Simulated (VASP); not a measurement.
Wanted: the native input for a VASP 6.6.1 run.

```yaml
Task: G0W0 quasiparticle levels
Functional: PBEsol
Potentials_or_basis: VASP PAW PBE potentials, release 64 (Na_sv_GW, O_GW, H_GW)
Cutoff: 450 eV
k_mesh: 4 × 4 × 4
Occupations: gaussian, width 0.01 eV
Spin: no spin polarisation
Cutoff_of_the_response_function: 100
Frequency_points: 64
Empty_bands: 42
GW_scheme: G0W0
GW_iterations: 1
Further_INCAR_settings: ALGO = EVGW0; EDIFF = 1e-08; NBANDS = 50
```

Crystal: NaHO.

```xyz
3
Lattice="1.9057 1.1002 2.5405 -1.9057 1.1002 2.5405 0.0000 -2.2005 2.5405" Properties=species:S:1:pos:R:3 pbc="T T T"
Na    0.0000    0.0000    0.1069
O     0.0000    0.0000    3.7031
H     0.0000    0.0000    4.6743
```

The cell comes from a database or a generator and needn't be the stable form of this composition.

One way to write it, as run:

POSCAR

```
NaHO
1.0
    1.9056533842      1.1002294943      2.5405123348
   -1.9056533842      1.1002294943      2.5405123348
    0.0000000000     -2.2004589887      2.5405123348
Na O H
1 1 1
Direct
    0.0140300000      0.0140300000      0.0140300000
    0.4858690000      0.4858690000      0.4858690000
    0.6133060000      0.6133060000      0.6133060000
```

INCAR.step1

```
SYSTEM = NaHO
PREC = Accurate
ENCUT = 450
EDIFF = 1E-8
ISMEAR = 0
SIGMA = 0.01
LREAL = .FALSE.
LASPH = .TRUE.
NELM = 80
ALGO = Normal
LWAVE = .TRUE.
LCHARG = .FALSE.
GGA = PS
```

INCAR.step2

```
SYSTEM = NaHO
PREC = Accurate
ENCUT = 450
EDIFF = 1E-8
ISMEAR = 0
SIGMA = 0.01
LREAL = .FALSE.
LASPH = .TRUE.
NELM = 1
ALGO = Exact
LWAVE = .TRUE.
LCHARG = .FALSE.
GGA = PS
NBANDS = 50
LOPTICS = .TRUE.
ISTART = 1
```

INCAR.step3

```
SYSTEM = NaHO
PREC = Accurate
ENCUT = 450
EDIFF = 1E-8
ISMEAR = 0
SIGMA = 0.01
LREAL = .FALSE.
LASPH = .TRUE.
ALGO = EVGW0
LWAVE = .FALSE.
LCHARG = .FALSE.
GGA = PS
NELMGW = 1
NBANDS = 50
ENCUTGW = 100
NOMEGA = 64
PRECFOCK = Fast
ISTART = 1
NBANDSGW = 16
```

KPOINTS

```
regular mesh
0
G
  4 4 4
  0 0 0
```

Potentials or basis: VASP PAW PBE potentials, release 64 (Na_sv_GW, O_GW, H_GW).

The run is started by

```console
$ cat potpaw_PBE.64/Na_sv_GW/POTCAR potpaw_PBE.64/O_GW/POTCAR potpaw_PBE.64/H_GW/POTCAR > POTCAR
$ cp INCAR.step1 INCAR
$ mpirun -np 1 vasp_std > vasp.out
$ cp INCAR.step2 INCAR
$ mpirun -np 1 vasp_std > vasp.out
$ cp INCAR.step3 INCAR
$ mpirun -np 1 vasp_std > vasp.out
```

Results of the run:

```json
{
  "Band gap on the k mesh, mean-field level": "3.22 eV, direct",
  "Quasiparticle gap": "5.93 eV",
  "Least direct quasiparticle gap": "5.93 eV"
}
```

Caveat: the k mesh is coarse (spacing up to 0.52 Å⁻¹), so the values aren't converged; bands, screening cutoff and mesh are small and nothing is extrapolated, so the quasiparticle values aren't converged.

Run time: 55 s on 1 thread of Intel(R) Xeon(R) Platinum 8488C (Sapphire Rapids), with other jobs on the host, peak memory 0.32 GiB.
